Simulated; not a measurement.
Runs of the program on CrAgO2. Symmetry: R-3m, No. 166, trigonal system. The conventional cell has a = 2.985 Å, b = 2.985 Å, c = 18.510 Å, α = 90.00°, β = 90.00°, γ = 120.00°. Ag (site symmetry -3m) is surrounded by 2 O at 2.07 Å. Cr (site symmetry -3m) is surrounded by 6 O at 2.00 Å. O (site symmetry 3m) is surrounded by 3 Cr at 2.00 Å and 1 Ag at 2.07 Å.

| task | level | cutoff (eV) | basis error allowed | gap on the mesh (eV) | pressure (GPa) | moment (μB) | V0 of scaled cells (Å³/atom) | B0 (GPa) | largest force (eV/Å) |
| --- | --- | --- | --- | --- | --- | --- | --- | --- | --- |
| single point | PBEsol | 403 | 0.001 eV/atom | 0.51 | -3.4 | 3.00 | - | - | 0.67 |
| band structure | LDA | 373 | 0.002 eV/atom | 0.34 | -9.6 | 3.00 | - | - | 0.76 |
| equation of state | PBEsol | - | 0.002 eV/atom | - | - | - | (b) | 181 | - |
| band structure | PBEsol | 373 | 0.002 eV/atom | 0.51 | -3.4 | 3.00 | - | - | 0.67 |
| equation of state | LDA | - | 0.002 eV/atom | - | - | - | (a) | 201 | - |

Alike in all rows: potentials or basis all-electron LAPW, scalar-relativistic; spin collinear, ferromagnetic start; cell as given; k mesh 10 × 10 × 10; smearing fermi-dirac 0.05 eV.

Q: Estimate the missing entries.

A: (a) 11.27; (b) 11.67.

Caveats: a cell with one magnetic atom can't hold antiferromagnetic order, which such compounds often take (some runs); the cell was scaled at fixed shape and fractional positions, which overstates the stiffness of a crystal with free parameters, most of all of layers and chains (some runs).

A k mesh can miss the band edges, and the runs leave out spin-orbit coupling on Ag.

Not every run made on this cell is shown here.

Wall times with 4 atoms in the input: PBEsol band structure, 62 s; PBEsol single point, 64 s; LDA band structure, 69 s; LDA equation of state, 6.8 min; PBEsol equation of state, 6.9 min. They ran on 4 threads of Arm Neoverse V2 or Intel Xeon at 2.7 GHz. The times give a sense of scale, and aren't a controlled comparison. The hosts were shared with other jobs. The program was a development build.
